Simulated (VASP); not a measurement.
The system is BaSn3.

```
Ba Sn
1.0
     7.22790    0.00000    0.00000
    -3.61395    6.25955    0.00000
     0.00000    0.00000    5.46900
Ba Sn
2 6
Direct
  0.33333 0.66667 0.25000
  0.66667 0.33333 0.75000
  0.71861 0.85930 0.75000
  0.85930 0.71861 0.25000
  0.14069 0.85930 0.75000
  0.28139 0.14069 0.25000
  0.14069 0.28139 0.75000
  0.85930 0.14069 0.25000
```

* Program: VASP 6.6.1
* Task: relaxation of cell and atoms
* Functional: PBE
* Dispersion: D3(BJ)
* Potentials or basis: VASP PAW PBE potentials, release 64 (Ba_sv, Sn_d)
* Cutoff: 600 eV
* k mesh: 6 × 6 × 7
* Occupations: methfessel-paxton, width 0.1 eV
* Spin: no spin polarisation

At the start: pressure 0.6 GPa; volume 30.93 Å³/atom.

Q: Where does the relaxation end?

A: Over 9 steps the energy falls by 3.4 meV/atom and the volume is 31.03 Å³/atom (+0.3 %); space group P6_3/mmc (No. 194, to 0.05 Å).

Step by step:
```
step  energy change (eV)  largest force (eV/Å)  pressure (GPa)  volume (Å³)
   1              0.0000                0.2558            0.58       247.44
   2             -0.0191                0.0668           -0.36       251.49
   3             -0.0191                0.0732           -0.33       251.35
   4             -0.0250                0.0457           -0.17       249.76
   5             -0.0266                0.0187           -0.02       248.53
   6             -0.0266                0.0209           -0.03       248.58
   7             -0.0270                0.0186            0.01       248.28
   8             -0.0271                0.0170            0.04       248.02
   9             -0.0272                0.0009           -0.04       248.27
```

Final structure:
```cif
data_structure
_symmetry_space_group_name_H-M 'P 1'
_symmetry_Int_Tables_number 1
_cell_length_a 7.2672
_cell_length_b 7.2672
_cell_length_c 5.4283
_cell_angle_alpha 90.000
_cell_angle_beta 90.000
_cell_angle_gamma 120.000
_cell_volume 248.27
loop_
_atom_site_label
_atom_site_type_symbol
_atom_site_fract_x
_atom_site_fract_y
_atom_site_fract_z
_atom_site_occupancy
Ba1 Ba 0.33333 0.66667 0.25000 1
Ba2 Ba 0.66667 0.33333 0.75000 1
Sn1 Sn 0.71446 0.85723 0.75000 1
Sn2 Sn 0.85723 0.71446 0.25000 1
Sn3 Sn 0.14277 0.85723 0.75000 1
Sn4 Sn 0.28554 0.14277 0.25000 1
Sn5 Sn 0.14277 0.28554 0.75000 1
Sn6 Sn 0.85723 0.14277 0.25000 1
```

Caveat: pairwise dispersion overbinds metals, which lowers pressure and volume.

Time and hardware: the PBE+D3(BJ) cell relaxation behind this (8 atoms in its input) took 21 min on 2 MPI ranks of Intel Xeon Platinum 8488C (Sapphire Rapids). Launch command: `mpirun -np 2 vasp_std > vasp.out`. The host was shared with other jobs, which can slow a run.
